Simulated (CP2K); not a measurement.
MgO:

```
CELL_PARAMETERS angstrom
2.96561 0.00000 0.00000
1.48280 2.56829 0.00000
1.48280 0.85610 2.42141
ATOMIC_POSITIONS crystal
Mg 0.00000 0.00000 0.00000
O 0.50000 0.50000 0.50000
```

The cell is a database's computed one.

Base run:

| Item | Value |
| --- | --- |
| Program | CP2K 2026.2 |
| Functional | PBE |
| Potentials or basis | POTENTIAL_UZH Mg GTH-PBE-q10, O GTH-PBE-q6; TZVP-MOLOPT-PBE-GTH basis |
| Density cutoff | 19048 eV |
| k mesh | 11 × 11 × 11 |
| Occupations | fermi-dirac, width 0.05 eV |
| Spin | no spin polarisation |

Its results: band gap on the k mesh 4.82 eV, direct; pressure 10.9 GPa.

**Question.** After a change of settings the same cell gave: band gap on the k mesh 4.77 eV, direct; pressure 9.5 GPa. Which change was it?
A. dispersion from none to D2
B. dispersion from none to rVV10
C. dispersion from none to D3(BJ)+ATM
D. dispersion from none to D4

**Answer.** B.

Dispersion adds attraction, which lowers the pressure at fixed volume.

Caveats: the basis of atomic orbitals isn't converged, which shifts pressures, moduli and gaps; the run breaks the cell's symmetry a little (some runs).

Cost: 7 timed runs behind this (inputs of 2 atoms) needed 45 to 82 s of wall time each (median 45 s), on one thread of Intel Xeon 6975P-C (Granite Rapids). Of these: PBE single point, 45 s; PBE+D2 single point, 45 s; PBE+D3 single point, 45 s; PBE+D4 single point, 46 s. Each time covers all that its run computed. The hosts were shared with other jobs, which can slow a run.
